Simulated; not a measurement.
# Levels of theory on SrIr2 (MgCu2-type start)

**Measured values to compare with.**

“Strong-coupling superconductivity of SrIr2 and SrRh2: Phonon engineering of metallic Ir and Rh”, 2021, arxiv:2108.03692 reports, for a powder of SrIr2 at 300 K: lattice constant a 7.7932 ± 0.0001 Å.

How close the calculation comes is told at the end.

The compound was started in one structure type and brought to zero pressure at each level (plane-wave PAW code unnamed, Gaussian smearing of 0.05 eV, scalar-relativistic unless SOC, spin–orbit coupling, is named).

The cell at PBE (neighbours within 15 % of each site's shortest distance, so a longer bond may be listed from one end only): It takes space group Fd-3m (No. 227, cubic). Conventional cell: a = 7.744 Å, b = 7.744 Å, c = 7.744 Å, α = 90.00°, β = 90.00°, γ = 90.00°. Around Sr (site symmetry -43m) lie 12 Ir at 3.21 Å and 4 Sr at 3.35 Å. Ir (site symmetry -3m) has 6 Ir at 2.74 Å as nearest neighbours.

```csv
level,cutoff (eV),k-mesh,final group,a (Å),V (Å³/atom),gap (eV),B0 (GPa),E_f (eV/atom)
PBE,420,6×6×6,Fd-3m,7.744,19.35,metal,148,-0.26
r²SCAN,500,6×6×6,Fd-3m,7.695,18.99,metal,161,-0.33
```

Volumes against PBE: r²SCAN −1.9 %. The formation energy spans 0.07 eV/atom over the functionals (r²SCAN lowest, PBE highest); the spread holds the functional's effect on the elements as well as on the compound.

Measured a = 7.7932 Å (300 K; powder; “Strong-coupling superconductivity of SrIr2 and SrRh2: Phonon engineering of metallic Ir and Rh”, 2021, arxiv:2108.03692); the levels miss it by −0.6 % (PBE), −1.3 % (r²SCAN). PBE comes closest. The calculated cells are static, while the measured one holds zero-point and thermal expansion, usually some tenths of a per cent in a lattice constant.

The heavy elements are treated without spin–orbit coupling. The PAW datasets were made for PBE. E_f is the formation energy from the elements run alike, at 0 K, without zero-point energy; it is good to about 0.01 eV/atom as a calculation.

All runs used the PAW datasets of the set soft_2.

Wall times with 6 atoms in the input, where recorded: PBE single point (8 runs), 0.71 to 11 s each on 4 threads of Intel Xeon 6975P-C (Granite Rapids); r2SCAN single point (6 runs), 2.1 to 19 s each on 4 threads of Intel Xeon Platinum 8488C (Sapphire Rapids). Launch command: `dft run input.yaml --threads 4 --pin off --max-ram 7168MiB --backend cpu --events-out ev --progress --plain --runs-dir out`. Each time covers all that its run computed. The hosts were shared, so the times are rough. The program was a development build.
